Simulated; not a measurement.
The cell is COD entry 4318188, as deposited and not checked against the literature; nothing was relaxed.

Ag$_{2}$O: DFT, PBE, all-electron LAPW, scalar-relativistic.

```yaml
crystal:
  lattice:
    - [4.73061, 0.0, 0.0]
    - [0.0, 4.73061, 0.0]
    - [0.0, 0.0, 4.73061]
  atoms:
    - { symbol: Ag, position: [0.75, 0.75, 0.75] }
    - { symbol: Ag, position: [0.75, 0.25, 0.25] }
    - { symbol: Ag, position: [0.25, 0.25, 0.75] }
    - { symbol: Ag, position: [0.25, 0.75, 0.25] }
    - { symbol: O, position: [0.0, 0.0, 0.0] }
    - { symbol: O, position: [0.5, 0.5, 0.5] }
kpoints:
  mp_grid: { grid: [5, 5, 5] }
  band_path:
    path:
      - [0.0, 0.0, 0.0]
      - [0.0, 0.5, 0.0]
      - [0.5, 0.5, 0.0]
      - [0.0, 0.0, 0.0]
      - [0.5, 0.5, 0.5]
      - [0.0, 0.5, 0.0]
      - [0.5, 0.5, 0.5]
      - [0.5, 0.5, 0.0]
    npoints: 8
scf:
  occupations: { method: fermi_dirac, width: 0.02 }
hamiltonian:
  xc: pbe
  pseudopotentials: { kind: all_electron, lapw: { basis_error: 0.001 } }
output:
  forces: true
  stress: true
  eigenvalues: true
  populations: true
  dos: { projected: true, de: 0.2, e_range: [-14, 8] }
```

Output:

```
Ag: projections on atomic orbitals take those of the free atom 1s2 2s2 2p6 3s2 3p6 3d10 4s2 4p6 4d10 5s1, of charge +0.00 (hamiltonian.pseudopotentials.projection_atoms)
O: projections on atomic orbitals take those of the free atom 1s2 2s2 2p4, of charge +0.00 (hamiltonian.pseudopotentials.projection_atoms)
LAPW: plane waves up to 10.344 Å⁻¹, error target 1.0e-3 eV per atom; small_component_spin mean_spin; O in spheres of 0.909 Å, 8 of its electrons in bands, Dirac shells []; Ag in spheres of 1.140 Å, 35 of its electrons in bands, Dirac shells []
Engine: dft
Pseudopotentials: kind: all_electron
Pseudopotential: Ag, LAPW, valence charge 35, Koelling and Harmon's equation, gaussian nucleus
Pseudopotential: O, LAPW, valence charge 8, Koelling and Harmon's equation, gaussian nucleus
Functional definition: PBE
  parameter kappa = 0.804
  parameter beta = 0.06672455060314922
  exchange = pbe_x(kappa = kappa, mu = beta*pi^2/3)
  correlation = pbe_c(beta = beta)
Crystal: 6 atoms, lattice volume = 105.865 Å³
Basis set: ecut = 407.67233642976817 eV, 1935 PW (Γ), exchange–correlation at level 2
Bands: 94, of which v1, the nominal top of the filled ones, is band 78 counted from 1 (77 counted from 0)
Symmetry: 48 space group operations
Space group: Pn-3m (ITA 224), of the structure as read, at distance tolerance 4.7e-5 Å
k-points: 10 of 125
Non-local potential: Ag, projectors of the file, none
Non-local potential: O, projectors of the file, none
Initial density: superposition of atomic densities (chi_scale 0.1, normalization cell, long waves kept (reshape's long-wave potential 0.00 eV rms))
Initial wavefunctions: plane waves of lowest kinetic energy (no species holds an atomic orbital)
Functional: x = pbe(κ = 0.804, μ = 0.2195149727645171), c = pbe(β = 0.06672455060314922)
iter 1 solved again at ethr=5.70e-3 eV; its pass at ethr=1.00e-1 eV (dr2=8.90e0 eV) is discarded
SCF iter   1: F=—  HF=-582721.547872 eV  |F-HF|=—  |Δ(HF+E_count)|=         —  Δρ=8.12e-2  dr2=8.91e0  ethr=5.70e-3  ⟨swp⟩=2.0  Hψ=5443  notcnv=0
preconditioner: auto → Resta (q_TF=auto, 2.910 Å⁻¹)  ε∞=5.2  [insulator: Δε(μ)=0.153 eV  Ē_g=13.116 eV  σ=0.020 eV  W_gap=0.95  n_scr=32 (ndim 8)  ℏωp=27.0 eV  f_vac=0.231  D(μ)=0.06/eV (n_scr^D=0)  ε∞_Penn≈5.2]
iter 2 solved again at ethr=1.17e-4 eV; its pass at ethr=5.70e-3 eV (dr2=1.82e-1 eV) is discarded
SCF iter   2: F=—  HF=-582718.238919 eV  |F-HF|=—  |Δ(HF+E_count)|=    3.31e0  Δρ=1.96e-2  dr2=1.82e-1  ethr=1.17e-4  ⟨swp⟩=2.0  Hψ=4825  notcnv=0
SCF iter   3: F=—  HF=-582717.604116 eV  |F-HF|=—  |Δ(HF+E_count)|=   6.35e-1  Δρ=1.77e-2  dr2=5.07e-1  ethr=1.17e-4  ⟨swp⟩=3.0  Hψ=3082  notcnv=0
SCF iter   4: F=—  HF=-582717.507680 eV  |F-HF|=—  |Δ(HF+E_count)|=         —  Δρ=5.04e-3  dr2=2.19e-2  ethr=1.17e-4  ⟨swp⟩=3.0  Hψ=2892  notcnv=0
the basis was enlarged: its passes take 1.4 MiB over the memory plan, 2 of 2 planned eigensolver slots
SCF iter   5: F=—  HF=-582717.497565 eV  |F-HF|=—  |Δ(HF+E_count)|=   1.01e-2  Δρ=2.23e-3  dr2=4.27e-3  ethr=1.41e-5  ⟨swp⟩=2.0  Hψ=2835  notcnv=0
SCF iter   6: F=—  HF=-582717.494073 eV  |F-HF|=—  |Δ(HF+E_count)|=   3.49e-3  Δρ=6.82e-4  dr2=4.43e-4  ethr=2.74e-6  ⟨swp⟩=2.0  Hψ=2700  notcnv=0
SCF iter   7: F=—  HF=-582717.493806 eV  |F-HF|=—  |Δ(HF+E_count)|=   2.67e-4  Δρ=1.72e-4  dr2=4.11e-5  ethr=2.84e-7  ⟨swp⟩=2.4  Hψ=2699  notcnv=0
SCF iter   8: F=—  HF=-582717.493818 eV  |F-HF|=—  |Δ(HF+E_count)|=   1.17e-5  Δρ=4.93e-5  dr2=2.29e-6  ethr=2.63e-8  ⟨swp⟩=3.0  Hψ=2799  notcnv=0
SCF iter   9: F=—  HF=-582717.493819 eV  |F-HF|=—  |Δ(HF+E_count)|=   1.50e-6  Δρ=1.65e-5  dr2=3.86e-7  ethr=1.47e-9  ⟨swp⟩=3.0  Hψ=2809  notcnv=0
SCF iter  10: F=-582717.493819 eV  HF=-582717.493819 eV  |F-HF|=4.66e-9  |Δ(HF+E_count)|=   1.98e-8  Δρ=2.11e-6  dr2=5.43e-9  ethr=2.47e-10  ⟨swp⟩=2.5  Hψ=2697  notcnv=0
SCF 1 converged in 10 iterations: F = -582717.493819 eV  dr2 = 5.43e-9
NSCF: frozen V_eff on 57 k-points
SCF converged after 10 iterations
Free energy (F): -582717.493819 eV
Harris-Foulkes:  -582717.493819 eV  (|F-HF|=4.66e-9)
Internal energy: -582717.493109 eV  (E = F + TS)
E sigma→0 (E₀):  -582717.493464 eV
Entropy (-TS):   -0.000710 eV (-0.118 meV/atom)
Fermi energy:    11.789380 eV
--- Per-component energies (eV) ---
  E_band       = -29927.351484
  E_kinetic    = 609084.403782
  E_xc         = -16728.914169
  E_electrostatic = -1175072.982723  (all electrons and nuclei)
  E_smearing   = -0.000710  (= −TS)
  E_closure    = 0.000000  (closes the sum)
  E_atoms      = -582696.145195  (free atoms, spherical and without spin; not in F)
  Σ components = -582717.493819   (vs F -582717.493819, Δ=0.00e0)
  Basis errors (estimates in eV, not in F): energy 5.2e-4 per atom: plane waves 4.8e-4 (2.8e-4 summed), levels above the bands 2.7e-293, relativity 4.2e-8, radial functions 4.0e-5, core shells 2.7e-7; eigenvalues (radial functions only) 4.7e-5; not estimated: angular momenta, meshes, grids; target (lapw.basis_error) 1.0e-3; muffin-tin radii O 0.909 Å, Ag 1.140 Å
--- Forces (eV/Å), atoms counted from 1 ---
  atom   1  Ag    -0.00000000     0.00000000    -0.00000000
  atom   2  Ag    -0.00000000     0.00000000    -0.00000000
  atom   3  Ag    -0.00000000     0.00000000     0.00000000
  atom   4  Ag    -0.00000000     0.00000000     0.00000000
  atom   5  O      0.00000000    -0.00000000    -0.00000000
  atom   6  O      0.00000000    -0.00000000    -0.00000000
  max |Σ_I F_I| component: 1.01e-18 eV/Å
--- Stress (GPa, compression-positive) ---
        4.191135      -0.000000      -0.000000
       -0.000000       4.191135       0.000000
       -0.000000       0.000000       4.191135
  P = ⅓ Tr σ = 4.1911 GPa (41.911 kbar)
--- Band table (eV; the first three rows and the last of 10) ---
  k-point 0: bands = ["-541.3788", "-541.3788", "-541.3788", "-541.3788", "-541.3788", "-541.3788", "-541.3788", "-541.3788", "-541.2373", "-541.2373", "-541.2373", "-541.2373", "-494.6999", "-494.6999", "-342.5659", "-342.5659", "-342.5659", "-342.5659", "-342.5659", "-342.5659", "-342.5659", "-342.5659", "-342.4573", "-342.4573", "-342.4573", "-342.4573", "-342.4529", "-342.4529", "-342.4529", "-342.4529", "-342.4529", "-342.4529", "-342.4529", "-342.4529", "-79.2590", "-79.2566", "-79.2566", "-79.2566", "-42.8487", "-42.8218", "-42.8218", "-42.8218", "-42.7255", "-42.7255", "-42.7112", "-42.7112", "-42.7112", "-42.7044", "-42.7044", "-42.7044", "-7.1133", "-6.4147", "4.9195", "4.9195", "4.9195", "7.1477", "7.4917", "7.4917", "7.7023", "7.7023", "7.7023", "8.0591", "8.0591", "8.0591", "8.6010", "8.6010", "8.7689", "8.7689", "8.7689", "8.9681", "8.9681", "8.9681", "9.1393", "9.1393", "9.1393", "11.7612", "11.7612", "11.7612", "11.7816", "13.7919", "13.7919", "19.0109", "19.0109", "19.0109", "20.3396", "20.4502", "20.4502", "20.4502", "24.0249", "24.0249", "24.0249", "24.6695", "24.6695", "25.2102"]
  k-point 1: bands = ["-541.3788", "-541.3788", "-541.3788", "-541.3788", "-541.3788", "-541.3788", "-541.3788", "-541.3788", "-541.2373", "-541.2373", "-541.2373", "-541.2373", "-494.6999", "-494.6999", "-342.5659", "-342.5659", "-342.5659", "-342.5659", "-342.5659", "-342.5659", "-342.5659", "-342.5659", "-342.4573", "-342.4573", "-342.4573", "-342.4573", "-342.4529", "-342.4529", "-342.4529", "-342.4529", "-342.4529", "-342.4529", "-342.4529", "-342.4529", "-79.2588", "-79.2568", "-79.2566", "-79.2566", "-42.8461", "-42.8244", "-42.8217", "-42.8217", "-42.7242", "-42.7236", "-42.7125", "-42.7107", "-42.7107", "-42.7065", "-42.7050", "-42.7050", "-7.0499", "-6.4851", "5.0512", "5.0512", "5.1062", "7.1506", "7.1671", "7.1671", "7.3465", "7.5947", "7.7521", "7.9735", "8.1806", "8.1806", "8.6363", "8.6716", "8.7029", "8.8414", "8.8414", "8.8542", "8.9631", "9.0706", "9.0706", "9.3894", "9.3894", "10.8209", "11.6398", "11.6398", "12.2393", "14.3243", "14.4749", "18.4341", "18.8958", "18.8958", "19.3185", "20.0080", "20.0080", "21.8096", "23.4110", "24.1041", "24.1041", "24.1277", "25.7459", "26.0179"]
  k-point 2: bands = ["-541.3788", "-541.3788", "-541.3788", "-541.3788", "-541.3788", "-541.3788", "-541.3788", "-541.3788", "-541.2373", "-541.2373", "-541.2373", "-541.2373", "-494.6999", "-494.6999", "-342.5659", "-342.5659", "-342.5659", "-342.5659", "-342.5659", "-342.5659", "-342.5659", "-342.5659", "-342.4573", "-342.4573", "-342.4573", "-342.4573", "-342.4529", "-342.4529", "-342.4529", "-342.4529", "-342.4529", "-342.4529", "-342.4529", "-342.4529", "-79.2582", "-79.2574", "-79.2566", "-79.2566", "-42.8394", "-42.8310", "-42.8216", "-42.8216", "-42.7206", "-42.7184", "-42.7161", "-42.7118", "-42.7097", "-42.7097", "-42.7061", "-42.7061", "-6.8809", "-6.6654", "5.3636", "5.3636", "5.6298", "6.3842", "6.5053", "6.5053", "7.7464", "7.8420", "7.8966", "8.0904", "8.3615", "8.3861", "8.3861", "8.4207", "8.7044", "8.7044", "8.7299", "8.8490", "8.8845", "9.0258", "9.0258", "9.5772", "10.0295", "10.0295", "11.3613", "11.3613", "13.2716", "14.3201", "15.6552", "17.4208", "18.7094", "18.7094", "19.2986", "19.4772", "19.4772", "21.3432", "23.7986", "24.7160", "24.7160", "24.7664", "24.8590", "25.6285"]
  k-point 9: bands = ["-541.3788", "-541.3788", "-541.3788", "-541.3788", "-541.3788", "-541.3788", "-541.3788", "-541.3788", "-541.2373", "-541.2373", "-541.2373", "-541.2373", "-494.6999", "-494.6999", "-342.5659", "-342.5659", "-342.5659", "-342.5659", "-342.5659", "-342.5659", "-342.5659", "-342.5659", "-342.4573", "-342.4573", "-342.4573", "-342.4573", "-342.4529", "-342.4529", "-342.4529", "-342.4529", "-342.4529", "-342.4529", "-342.4529", "-342.4529", "-79.2574", "-79.2572", "-79.2571", "-79.2571", "-42.8477", "-42.8236", "-42.8218", "-42.8218", "-42.7230", "-42.7230", "-42.7220", "-42.7067", "-42.7067", "-42.7057", "-42.7053", "-42.7053", "-7.0192", "-6.4923", "5.1063", "5.1063", "5.1959", "7.0945", "7.2253", "7.2253", "7.6489", "7.6489", "7.6785", "8.1989", "8.1989", "8.2400", "8.2400", "8.2947", "8.7369", "8.7369", "8.7505", "8.9873", "9.0052", "9.0052", "9.1344", "9.1344", "10.2097", "10.7220", "10.9768", "10.9768", "14.2272", "14.6007", "14.6007", "15.9877", "16.6283", "16.6283", "18.5885", "18.7672", "23.8814", "23.8814", "24.5290", "24.9482", "24.9482", "25.2252", "25.2252", "25.3764"]
--- Löwdin populations: 6 sites ---
  site symbol       q [e]
     0     Ag     46.4753
     1     Ag     46.4753
     2     Ag     46.4753
     3     Ag     46.4753
     4      O      8.9114
     5      O      8.9114
  spilling = 0.001353 (of n_electrons = 204.000000)
```

populations.tsv:

```
# site	symbol	l	j	q
# orbitals = lowdin
# n_electrons = 204.000000
# spilling = 0.001353
# projection_atom_Ag: 1s2 2s2 2p6 3s2 3p6 3d10 4s2 4p6 4d10 5s1
# projection_atom_O: 1s2 2s2 2p4
0	Ag	0_1S	-	1.999999
0	Ag	0_2S	-	1.999975
0	Ag	0_3S	-	1.999591
0	Ag	0_4S	-	1.992860
0	Ag	0_5S	-	0.751220
0	Ag	1_2P	-	6.000000
0	Ag	1_3P	-	5.999989
0	Ag	1_4P	-	5.998301
0	Ag	2_3D	-	9.999999
0	Ag	2_4D	-	9.733361
1	Ag	0_1S	-	1.999999
1	Ag	0_2S	-	1.999975
1	Ag	0_3S	-	1.999591
1	Ag	0_4S	-	1.992860
1	Ag	0_5S	-	0.751220
1	Ag	1_2P	-	6.000000
1	Ag	1_3P	-	5.999989
1	Ag	1_4P	-	5.998301
1	Ag	2_3D	-	9.999999
1	Ag	2_4D	-	9.733361
2	Ag	0_1S	-	1.999999
2	Ag	0_2S	-	1.999975
2	Ag	0_3S	-	1.999591
2	Ag	0_4S	-	1.992860
2	Ag	0_5S	-	0.751220
2	Ag	1_2P	-	6.000000
2	Ag	1_3P	-	5.999989
2	Ag	1_4P	-	5.998301
2	Ag	2_3D	-	9.999999
2	Ag	2_4D	-	9.733361
3	Ag	0_1S	-	1.999999
3	Ag	0_2S	-	1.999975
3	Ag	0_3S	-	1.999591
3	Ag	0_4S	-	1.992860
3	Ag	0_5S	-	0.751220
3	Ag	1_2P	-	6.000000
3	Ag	1_3P	-	5.999989
3	Ag	1_4P	-	5.998301
3	Ag	2_3D	-	9.999999
3	Ag	2_4D	-	9.733361
4	O	0_1S	-	1.998996
4	O	0_2S	-	1.811397
4	O	1_2P	-	5.101004
5	O	0_1S	-	1.998996
5	O	0_2S	-	1.811397
5	O	1_2P	-	5.101004
```

The run behind this (6 atoms in its input) took 33 s of wall time on 2 threads (processor not recorded). The program was a development build.
